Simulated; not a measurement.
# ScAs (Fm-3m): settings compared

Aim: see how the results for ScAs move with the level of theory and the settings. Levels: PBE, revPBE+D4. Tasks: single point, relaxation of cell and atoms.

Everything below comes from runs of the program. Logs are shortened: lines on timing, memory, paths and dates and some standing lists are left out, and cuts for length are marked.

## (1) Starting point

Symmetry: Fm-3m, No. 225, cubic system. Conventional cell: a = 5.464 Å, b = 5.464 Å, c = 5.464 Å, α = 90.00°, β = 90.00°, γ = 90.00°. Around As (site symmetry m-3m) lie 6 Sc at 2.73 Å. Sc (site symmetry m-3m) is surrounded by 6 As at 2.73 Å.

## (2) Single point, PBE

Input file input.yaml:

```yaml
crystal:
  lattice:
    - [0.0, 2.732, 2.732]
    - [2.732, 0.0, 2.732]
    - [2.732, 2.732, 0.0]
  atoms:
    - { symbol: As, position: [0.5, 0.5, 0.5] }
    - { symbol: Sc, position: [0.0, 0.0, 0.0] }
kpoints:
  mp_grid: { grid: [8, 8, 8] }
scf:
  occupations: { method: gaussian, width: 0.027 }
hamiltonian:
  xc: pbe
  pseudopotentials: { kind: all_electron, lapw: { basis_error: 0.001 } }
output:
  forces: true
  stress: true
  eigenvalues: true
```

Potentials or basis: all-electron LAPW, scalar-relativistic.

Run with:

```
$ dft run input.yaml --threads 1 --pin off --max-ram 3072MiB --backend cpu --events-out ev --progress --plain --runs-dir out
```

Log:

```text
Warning: RAYON_NUM_THREADS=1 ignored (pool sized by the plan → 1); use --threads N
LAPW: plane waves up to 7.837 Å⁻¹, error target 1.0e-3 eV per atom; small_component_spin mean_spin; Sc in spheres of 1.375 Å, 11 of its electrons in bands, Dirac shells []; As in spheres of 1.357 Å, 23 of its electrons in bands, Dirac shells [] (how accurate: hamiltonian.pseudopotentials.lapw.basis_error, Limitations)
Engine: dft, aarch64-unknown-linux-gnu
Pseudopotentials: kind: all_electron
Pseudopotential: As, LAPW, valence charge 23, lapw/all_electron/scalar/gaussian/As, Koelling and Harmon's equation, gaussian nucleus
Pseudopotential: Sc, LAPW, valence charge 11, lapw/all_electron/scalar/gaussian/Sc, Koelling and Harmon's equation, gaussian nucleus
Functional definition: PBE
  parameter kappa = 0.804
  parameter beta = 0.06672455060314922
  exchange = pbe_x(kappa = kappa, mu = beta*pi^2/3)
  correlation = pbe_c(beta = beta)
Crystal: 2 atoms, lattice volume = 40.782 Å³
Basis set: ecut = 233.9992832065854 eV, 331 PW (Γ), exchange–correlation at level 2
Bands: 21, of which v1, the nominal top of the filled ones, is band 17 counted from 1 (16 counted from 0)
Symmetry: 48 space group operations
Space group: Fm-3m (ITA 225), of the structure as read, at distance tolerance 3.4e-5 Å
k-points: 29 of 512
Non-local potential: As, projectors of the file, none
Non-local potential: Sc, projectors of the file, none
Initial density: superposition of atomic densities (chi_scale 0.1, normalization cell, long waves kept (reshape's long-wave potential 0.00 eV rms))
Initial wavefunctions: plane waves of lowest kinetic energy (no species holds an atomic orbital)
Functional: x = pbe(κ = 0.804, μ = 0.2195149727645171), c = pbe(β = 0.06672455060314922)
iter 1 solved again at ethr=2.43e-3 eV; its pass at ethr=1.00e-1 eV (dr2=8.27e-1 eV) is discarded
SCF iter   1: F=—  HF=-82322.482150 eV  |F-HF|=—  |Δ(HF+E_count)|=         —  Δρ=3.33e-2  dr2=8.28e-1  ethr=2.43e-3  ⟨swp⟩=2.0  Hψ=4015  notcnv=0
preconditioner: auto → none  [insulator: Δε(μ)=0.093 eV  Ē_g=7.528 eV  σ=0.027 eV  W_gap=0.98  n_scr=14 (ndim 8)  ℏωp=16.4 eV  f_vac=0.000  D(μ)=0.07/eV (n_scr^D=0)  ε∞_Penn≈5.8]
SCF iter   2: F=—  HF=-82322.348990 eV  |F-HF|=—  |Δ(HF+E_count)|=   1.33e-1  Δρ=1.51e-2  dr2=1.51e-1  ethr=2.43e-3  ⟨swp⟩=3.0  Hψ=2057  notcnv=0
SCF iter   3: F=—  HF=-82322.238678 eV  |F-HF|=—  |Δ(HF+E_count)|=   1.10e-1  Δρ=7.68e-3  dr2=3.35e-2  ethr=4.45e-4  ⟨swp⟩=3.0  Hψ=2034  notcnv=0
iter 4 solved again at ethr=1.99e-6 eV; its pass at ethr=9.86e-5 eV (dr2=6.76e-4 eV) is discarded
SCF iter   4: F=—  HF=-82322.240328 eV  |F-HF|=—  |Δ(HF+E_count)|=         —  Δρ=1.52e-3  dr2=6.80e-4  ethr=1.99e-6  ⟨swp⟩=2.0  Hψ=3181  notcnv=0
the basis was enlarged: its passes take 85.2 KiB over the memory plan, 1 of 1 planned eigensolver slots
SCF iter   5: F=—  HF=-82322.240616 eV  |F-HF|=—  |Δ(HF+E_count)|=   2.88e-4  Δρ=3.86e-4  dr2=7.99e-5  ethr=1.99e-6  ⟨swp⟩=2.2  Hψ=1826  notcnv=0
SCF iter   6: F=—  HF=-82322.240579 eV  |F-HF|=—  |Δ(HF+E_count)|=   3.73e-5  Δρ=6.41e-5  dr2=2.11e-6  ethr=2.35e-7  ⟨swp⟩=2.3  Hψ=1831  notcnv=0
SCF iter   7: F=—  HF=-82322.240578 eV  |F-HF|=—  |Δ(HF+E_count)|=   2.00e-7  Δρ=2.29e-5  dr2=4.02e-7  ethr=6.22e-9  ⟨swp⟩=3.0  Hψ=1883  notcnv=0
SCF iter   8: F=-82322.240578 eV  HF=-82322.240578 eV  |F-HF|=3.06e-8  |Δ(HF+E_count)|=   2.18e-7  Δρ=4.32e-6  dr2=1.40e-8  ethr=1.18e-9  ⟨swp⟩=2.0  Hψ=1818  notcnv=0
SCF 1 converged in 8 iterations: F = -82322.240578 eV  dr2 = 1.40e-8
SCF converged after 8 iterations
Free energy (F): -82322.240578 eV
Harris-Foulkes:  -82322.240578 eV  (|F-HF|=3.06e-8)
Internal energy: -82322.240221 eV  (E = F + TS)
E sigma→0 (E₀):  -82322.240400 eV
Entropy (-TS):   -0.000357 eV (-0.179 meV/atom)
Fermi energy:    11.577291 eV
--- Per-component energies (eV) ---
  E_band       = -1388.213748
  E_kinetic    = 83876.345075
  E_xc         = -3347.599118
  E_electrostatic = -162850.986178  (all electrons and nuclei)
  E_smearing   = -0.000357  (= −TS)
  E_closure    = 0.000000  (closes the sum)
  E_atoms      = -82310.252707  (free atoms, spherical and without spin; not in F)
  Σ components = -82322.240578   (vs F -82322.240578, Δ=0.00e0)
  Basis errors (estimates in eV, not in F): energy 2.7e-4 per atom: plane waves 2.3e-4 (1.3e-4 summed), levels above the bands 0.0e0, relativity 2.3e-8, radial functions 4.6e-5, core shells 6.3e-7; eigenvalues (radial functions only) 1.4e-6; not estimated: angular momenta, meshes, grids; target (lapw.basis_error) 1.0e-3; muffin-tin radii Sc 1.375 Å, As 1.357 Å
--- Forces (eV/Å), atoms counted from 1 ---
  atom   1  As     0.00000000    -0.00000000    -0.00000000
  atom   2  Sc    -0.00000000     0.00000000    -0.00000000
  max |Σ_I F_I| component: 1.27e-30 eV/Å
--- Stress (GPa, compression-positive) ---
        0.980989      -0.000000       0.000000
       -0.000000       0.980989      -0.000000
        0.000000      -0.000000       0.980989
  P = ⅓ Tr σ = 0.9810 GPa (9.810 kbar)
--- Band table (eV; the first three rows and the last of 29) ---
  k-point 0: bands = ["-172.5831", "-115.9552", "-115.9552", "-115.9552", "-37.9565", "-23.0161", "-23.0161", "-22.9998", "-22.9998", "-22.9998", "-16.5535", "-16.5535", "-16.5535", "-0.0254", "12.5413", "12.5413", "12.5413", "12.6169", "12.6169", "12.6169", "13.0390"]
  k-point 1: bands = ["-172.5831", "-115.9552", "-115.9552", "-115.9552", "-37.9554", "-23.0165", "-23.0165", "-22.9998", "-22.9996", "-22.9996", "-16.5675", "-16.5538", "-16.5538", "0.1595", "10.9231", "11.4478", "11.4478", "12.8476", "12.8476", "13.2279", "14.2674"]
  k-point 2: bands = ["-172.5831", "-115.9552", "-115.9552", "-115.9552", "-37.9528", "-23.0175", "-23.0175", "-22.9996", "-22.9990", "-22.9990", "-16.6010", "-16.5548", "-16.5548", "0.6652", "8.9830", "10.4834", "10.4834", "13.2929", "13.2929", "13.5305", "15.7669"]
  k-point 28: bands = ["-172.5831", "-115.9552", "-115.9552", "-115.9552", "-37.9469", "-23.0172", "-23.0150", "-22.9989", "-22.9989", "-22.9968", "-16.6086", "-16.6086", "-16.5835", "1.7143", "8.6012", "8.6012", "9.1796", "13.8338", "13.8338", "14.4235", "14.5414"]
```

It took 6.7 s on 1 thread of Arm Neoverse V1, shared host; peak memory 0.27 GiB.

Results:

```yaml
Free_energy: -82322.2406 eV
Pressure: 1.0 GPa
Band_gap_on_the_k_mesh: none (metal or under the smearing width)
```

Levels at points of the mesh, in eV from the Fermi level:
```tsv
k point	band 13	band 14	band 15	band 16	band 17	band 18	band 19	band 20	band 21
(0.00, 0.00, 0.00)	-28.13	-11.60	0.96	0.96	0.96	1.04	1.04	1.04	1.46
(0.00, 0.00, -0.50)	-28.13	-9.93	-4.81	-1.90	-1.90	2.55	2.55	2.98	4.18
(0.00, -0.50, -0.50)	-28.16	-10.06	-3.66	-0.91	-0.91	-0.50	2.12	2.96	2.96
```

## (3) Relaxation of cell and atoms, revPBE+D4

Edit input.yaml of step 2 so:

```diff
@@ -11,5 +11,6 @@
 scf:
-  occupations: { method: gaussian, width: 0.027 }
+  occupations: { method: fermi_dirac, width: 0.05 }
 hamiltonian:
-  xc: pbe
+  xc: revpbe
+  dispersion: d4
   pseudopotentials: { kind: all_electron, lapw: { basis_error: 0.001 } }
@@ -18,2 +19,5 @@
   stress: true
-  eigenvalues: true
+relax:
+  f_tol: 0.005
+  max_steps: 60
+  cell: {}
```

Potentials or basis: all-electron LAPW, scalar-relativistic.

Run with:

```
$ dft run input.yaml --threads 1 --pin off --max-ram 3072MiB --backend cpu --events-out ev --progress --plain --runs-dir out
```

It took 23 s on 1 thread of Arm Neoverse V1, shared host; peak memory 0.29 GiB.

Results (log left out):

```
Free energy                            : -82330.7667 eV
Relaxed volume                         : 19.85 Å³/atom
Relaxed cell                           : a = 3.829 Å, b = 3.829 Å, c = 3.829 Å, α = 60.00°, β = 60.00°, γ = 60.00°
Space group after relaxing (to 0.05 Å) : Fm-3m (No. 225)
Energy gained by relaxing              : 4.0 meV/atom
Ionic steps                            : 5
Pressure after relaxing                : 0.0 GPa
```

Step by step:
```tsv
step	energy change (eV)	largest force (eV/Å)	volume (Å³)
1	0.0000	0.0000	40.78
2	-0.0039	0.0000	38.96
3	-0.0080	0.0000	39.74
4	-0.0080	0.0000	39.71
5	-0.0080	0.0000	39.71
```

Final structure:
```
As Sc
1.0
     0.00000    2.70778    2.70778
     2.70778    0.00000    2.70778
     2.70778    2.70778    0.00000
As Sc
1 1
Direct
  0.50000 0.50000 0.50000
  0.00000 0.00000 0.00000
```
